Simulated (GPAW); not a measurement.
## Zn: relaxation of cell and atoms with revPBE

The system is Zn.

```
CELL_PARAMETERS angstrom
0.00000 1.96478 1.96478
1.96478 0.00000 1.96478
1.96478 1.96478 0.00000
ATOMIC_POSITIONS crystal
Zn 0.00000 0.00000 0.00000
```

This isn't the form of Zn at room conditions, which is hcp.

- Program: GPAW 26.7.0
- Task: relaxation of cell and atoms
- Functional: revPBE
- Potentials or basis: the program's PAW data sets (release 1.2.1) made for this functional
- Cutoff: 600 eV
- Basis: pw
- k mesh: 10 × 10 × 10
- Occupations: fermi-dirac, width 0.05 eV
- Spin: no spin polarisation
- Maxiter: 150
- Optimizer: BFGS
- Fmax: 0.02 eV/Å
- Max steps: 60

| Quantity | Value |
| --- | --- |
| Relaxed volume | 15.54 Å³/atom |
| Relaxed cell | a = 2.801 Å, b = 2.801 Å, c = 2.801 Å, α = 60.00°, β = 60.00°, γ = 60.00° |
| Space group after relaxing (to 0.05 Å) | Fm-3m (No. 225) |
| Energy gained by relaxing | 1.9 meV/atom |
| Ionic steps | 3 |
| Pressure after relaxing | 0.1 GPa |
| Band gap on the k mesh | none (metal or under the smearing width) |

Step by step:
```csv
step,energy change (eV),largest force (eV/Å),pressure (GPa),volume (Å³)
1,0.0000,0.0000,1.68,15.17
2,-0.0009,0.0000,1.20,15.27
3,-0.0019,0.0000,0.05,15.54
```

Final structure:
```yaml
crystal:
  lattice:
    - [0.00000, 1.98079, 1.98079]
    - [1.98079, 0.00000, 1.98079]
    - [1.98079, 1.98079, 0.00000]
  atoms:
    - { symbol: Zn, position: [0.00000, 0.00000, 0.00000] }
```

Levels at points of the mesh, in eV from the Fermi level:
```csv
k point,band 3,band 4,band 5,band 6,band 7,band 8,band 9
"(0.00, 0.00, 0.00)",-7.71,-7.71,-7.35,-7.35,17.77,17.77,17.77
"(0.50, 0.50, 0.00)",-7.10,-7.01,-7.01,-1.12,1.49,8.12,8.12
"(0.50, 0.50, 0.50)",-7.71,-7.08,-7.08,-2.99,-1.57,14.81,14.81
```

Wall time 16 s on 1 thread of Arm Neoverse V2 (shared host), peak memory 0.13 GiB.

Caveat: the real-space grid changes only in steps as the cell moves.
